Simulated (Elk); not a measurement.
# CeAg: computed DOS

```
CELL_PARAMETERS angstrom
3.73900 0.00000 0.00000
0.00000 3.73900 0.00000
0.00000 0.00000 3.81100
ATOMIC_POSITIONS crystal
Ce 0.50000 0.50000 0.50000
Ag 0.00000 0.00000 0.00000
```

The conventional cell has a = 3.739 Å, b = 3.739 Å, c = 3.811 Å, α = 90.00°, β = 90.00°, γ = 90.00°. Around Ce (atom 1) lie 8 Ag at 3.26 Å and 4 Ce at 3.74 Å. Ag (atom 2) is surrounded by 8 Ce at 3.26 Å and 4 Ag at 3.74 Å.

The cell comes from COD entry 1509184, which wasn't checked; take it as a given geometry.

Semilocal functionals without a Hubbard term describe localised f shells poorly; where the shell is localised, the real material differs.

Runs of this kind can end on a higher state of the open shell or of the magnetic order, so this needn't be the ground state of the method.

No spin–orbit coupling, which matters for the heavy atoms here.

These are results of DFT, PBE, all-electron APW+lo, Dirac cores, scalar-relativistic bands (Elk 11.2.3 with local patches), not measurements.

Sampling and basis: a Γ-centred 8×8×8 k mesh, Fermi–Dirac smearing of 0.0544 eV, R·Kmax = 8 on the mean sphere radius, lmax = 10, spin-polarised from start moments Ce1 up, ending with a cell moment of 1.13 μB; no run of a second program bears this one out, and levels, gaps and moments can depend on Elk's basis and start.

States per eV and cell, averaged over 0.6 eV, from -5.5 to 5.9 eV, with energies (bin centres) from the Fermi level; empty bins are left out. The partial columns, the largest 5 alone, are parts inside the muffin-tin spheres by angular momentum, or the part between the spheres (interstitial), summed over atoms of an element and both spins.

```csv
E (eV),spin-up,spin-down,Ce f,Ag d,interstitial,Ce d,Ag p
-5.3,1.13,0.94,0.01,1.70,0.28,0.04,0.00
-4.8,6.51,6.57,0.04,11.38,1.29,0.17,0.02
-4.2,1.20,1.30,0.01,2.14,0.25,0.01,0.01
-3.6,0.21,0.18,0.00,0.04,0.19,0.01,0.01
-3.0,0.44,0.34,0.01,0.06,0.37,0.05,0.02
-2.4,0.82,0.88,0.03,0.19,0.73,0.21,0.03
-1.9,0.12,0.19,0.01,0.02,0.14,0.05,0.02
-1.3,0.31,0.18,0.03,0.02,0.25,0.09,0.06
-0.7,1.08,0.69,0.29,0.08,0.79,0.32,0.19
-0.1,5.92,1.10,4.90,0.15,1.11,0.56,0.19
0.5,7.39,5.56,10.43,0.19,1.28,0.82,0.14
1.0,0.90,7.62,6.87,0.08,0.83,0.53,0.13
1.6,1.09,0.94,0.41,0.05,0.70,0.68,0.13
2.2,0.87,1.05,0.22,0.06,0.66,0.82,0.11
2.8,0.78,0.90,0.12,0.07,0.57,0.76,0.09
3.3,1.12,0.85,0.09,0.12,0.62,0.99,0.06
3.9,0.94,1.19,0.06,0.12,0.64,1.17,0.05
4.5,0.24,0.53,0.03,0.03,0.24,0.38,0.03
5.1,0.15,0.11,0.01,0.01,0.09,0.10,0.02
5.7,0.93,0.46,0.05,0.03,0.43,0.63,0.11
```

Problem. Which of the resolved shells contributes most within 0.3 eV of the Fermi level?

Solution. Ce f, with 78 % of all states there; Ce d follows with 6 %.

Problem. Where is the centre of the filled Ce f states between -15 eV and the top of the filled states?

Solution. -0.37 eV from the Fermi level.

Time and hardware: the Elk run behind this (2 atoms in its input) took 14 min of wall time on one thread (processor not recorded).
